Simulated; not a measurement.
# Ga2O3: S on an O site

All numbers are calculated (PBEsol, no spin polarisation, no spin-orbit coupling; PAW set soft_2, 420 eV, k-mesh 2×2×2 shifted by half a step), not measured.

The relaxed host crystal (Kohn–Sham gap 2.22 eV):

```xyz
10
Lattice="6.1387 -1.5237 0.0036 6.1387 1.5237 0.0036 -1.3804 0.0000 5.6442" Properties=species:S:1:pos:R:3 pbc="T T T"
Ga    3.2437    0.0000    3.8711
Ga    7.6533    0.0000    1.7803
Ga   10.8837    0.0000    1.1614
Ga    0.0133    0.0000    4.4900
O     5.1578    0.0000    4.2033
O     5.7392    0.0000    1.4481
O     9.5471    0.0000    2.4738
O     1.3498    0.0000    3.1776
O     1.8779    0.0000    0.6197
O     9.0191    0.0000    5.0317
```

Supercell of 40 atoms, rows of the matrix [[1,0,1],[-1,2,0],[-2,2,1]] times the cell vectors; S on an O site at (0.504, 0.504, 0.744) in fractions of the cell above. Atoms are relaxed at the host's cell.

Distances from the S atom (Å), by shell of the perfect crystal:

```csv
shell,perfect crystal,"relaxed, charge 0"
2 Ga,1.84,2.15
1 Ga,1.94,2.19
3 O,2.85 (2.82 to 2.86),2.99 (2.79 to 3.10)
2 O,2.90,2.81 (2.80 to 2.82)
```

| charge | gap of the cell on the mesh (eV) | carriers |
| --- | --- | --- |
| 0 | 2.39 | none in the bands |

On this mesh the host's own supercell has a gap of 3.17 eV.

Formation energy of the neutral defect: 4.04 eV, taking atoms from and to the elements' standard states (no corrections for gases), so it belongs to those chemical potentials alone.

Caveats: semilocal functionals make gaps too small, which shifts levels too; small supercell, so energies and levels can be off by tenths of an eV; only one start was made, so other minima are possible.

Cost: 4 of the runs behind this (inputs of 10 to 40 atoms) took 4.6 to 49 s of wall time each, on 8 threads of AMD EPYC 9B14 (Zen 4). Among them: PBEsol single point (40 atoms), 4.6 s; PBEsol cell relaxation (10 atoms), 9.8 s; PBEsol relaxation (40 atoms), 49 s. Launch command: `dft run input.yaml --threads 8 --pin off --max-ram 16384MiB --backend cpu --events-out ev --progress --plain --runs-dir out`. This isn't a like-for-like benchmark. The machines were shared, so the times are rough. The program was a development build.
